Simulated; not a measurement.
# YAl2Si2 (P-3m1)

The calculation used an electronic-structure code, DFT PBE, scalar-relativistic, plane waves, PAW.

Cutoff 420 eV; k points 12×12×6 on the computed 5-atom cell (Γ-centred); Gaussian smearing, width 0.10 eV; no spin polarisation.

The structure is relaxed at this level of theory with its symmetry kept. Whether it is the stable form of this composition wasn't checked.

```yaml
crystal:
  lattice:
    - [4.20489, 0.00000, 0.00000]
    - [-2.10244, 3.64154, 0.00000]
    - [0.00000, 0.00000, 6.57821]
  atoms:
    - { symbol: Y, position: [0.00000, 0.00000, 0.00000] }
    - { symbol: Al, position: [0.33333, 0.66667, 0.64477] }
    - { symbol: Al, position: [0.66667, 0.33333, 0.35523] }
    - { symbol: Si, position: [0.33333, 0.66667, 0.25970] }
    - { symbol: Si, position: [0.66667, 0.33333, 0.74030] }
```

```
Space group                                                       : P-3m1 (No. 164)
Volume per atom                                                   : 20.15 Å³
Formation energy from the elements' standard states (uncorrected) : -0.384 eV/atom
Kohn–Sham band gap                                                : none (metal)
Density of states at the Fermi level                              : 1.74 states/eV per cell
Löwdin character within 0.5 eV of the Fermi level                 : Y 4d 43 %, Al 3p 19 %, Al 3s 14 %, Si 3p 14 %, unprojected 6 %
Bader charges (e)                                                 : Y (1 in the cell) 1.53, Al (2 in the cell) 1.66, Si (2 in the cell) -2.42
```

Cost: 1 run of about 3.9 core-minutes, on Intel Xeon Processor @ 2.50GHz (Skylake/Cascade Lake) (shared hosts).